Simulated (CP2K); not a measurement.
Runs of CP2K 2026.2 on PbO (Litharge). The structure is tetragonal, space group P4/nmm (No. 129). The conventional cell has a = 3.990 Å, b = 3.990 Å, c = 5.010 Å, α = 90.00°, β = 90.00°, γ = 90.00°. Pb (site symmetry 4mm) is surrounded by 4 O at 2.33 Å. Around O (site symmetry -4m2) lie 4 Pb at 2.33 Å. 

| level | potentials or basis | spin | smearing | EPS_DEFAULT | NGRIDS | points a segment of the path (NPOINTS) | bands added on the path | soc after scf | gap on the mesh (eV) | pressure (GPa) | largest force (eV/Å) |
| --- | --- | --- | --- | --- | --- | --- | --- | --- | --- | --- | --- |
| r2SCAN | GTH_SOC_POTENTIALS Pb GTH-PBE-q4, O GTH-PBE-q6; DZVP-MOLOPT-SR-GTH basis | SOC, no magnetisation | fermi-dirac 0.05 eV | 1.0E-10 | 5 | 6 | 6 | yes | - | 2.0 | 0.24 |
| LDA | GTH_POTENTIALS Pb GTH-PADE-q4, O GTH-PADE-q6; TZVP-MOLOPT-PBE-GTH basis | off | fermi-dirac 0.01 eV | 1.0E-9 | 4 | 8 | 2 | - | 1.32 | -4.8 | 0.89 |
| r2SCAN | POTENTIAL_UZH Pb GTH-SCAN-q4, O GTH-SCAN-q6; TZVP-MOLOPT-SCAN-GTH basis | off | fermi-dirac 0.0259 eV | 1.0E-9 | 4 | 8 | 4 | - | 1.49 | (d) | (c) |
| PBEsol | POTENTIAL_UZH Pb GTH-PBE-q4, O GTH-PBE-q6; TZVP-MOLOPT-PBE-GTH basis | off | fermi-dirac 0.05 eV | 1.0E-10 | 4 | 8 | 2 | - | (a) | (b) | 0.26 |
| r2SCAN | GTH_POTENTIALS Pb GTH-PBE-q4, O GTH-PBE-q6; DZVP-MOLOPT-SR-GTH basis | off | fermi-dirac 0.05 eV | 1.0E-10 | 5 | 6 | 6 | - | 1.45 | 2.0 | 0.24 |
| TB-mBJ | POTENTIAL_UZH Pb GTH-PBE-q4, O GTH-PBE-q6; TZVP-MOLOPT-PBE-GTH basis | off | fermi-dirac 0.1 eV | 1.0E-9 | 5 | 6 | 4 | - | 1.46 | - | - |

Alike in all rows: task band structure; cell as given; k mesh 7 × 7 × 6.

Problem. Fill in the values left out.

Solution. (a) 1.11; (b) 3.5; (c) 0.49; (d) -0.6.

Caveats: the basis of atomic orbitals isn't converged, which shifts pressures, moduli and gaps; spin-orbit coupling is left out, which as a rule narrows the gap of such compounds by several tenths of an eV (some runs); the mesh misses the band edges, which the band path finds closer together (some runs); the potentials were made for another functional, which shifts forces and pressure (some runs); this is a model potential without an energy functional, so only levels have meaning (some runs).

A k mesh can miss the band edges, and rows without SOC leave out spin-orbit coupling on Pb.

Runs at the PBE level aren't shown here.

Wall times with 4 atoms in the input: LDA band structure, 15 s on 3 MPI ranks; PBEsol band structure, 22 s on 3 MPI ranks; r2SCAN band structure (2 runs), 33 to 57 s each on 1 to 3 threads or MPI ranks; TB-mBJ band structure, 61 s on 3 MPI ranks; r2SCAN band structure with spin-orbit coupling, 65 s on one thread. They ran on Arm Neoverse V2 or Intel Xeon Platinum 8488C (Sapphire Rapids). Launch command of the longest: `OMP_NUM_THREADS=1 cp2k.psmp -i pbo_bands.inp -o pbo_bands.out`. This isn't a like-for-like benchmark. The hosts were shared with other jobs, which can slow a run.
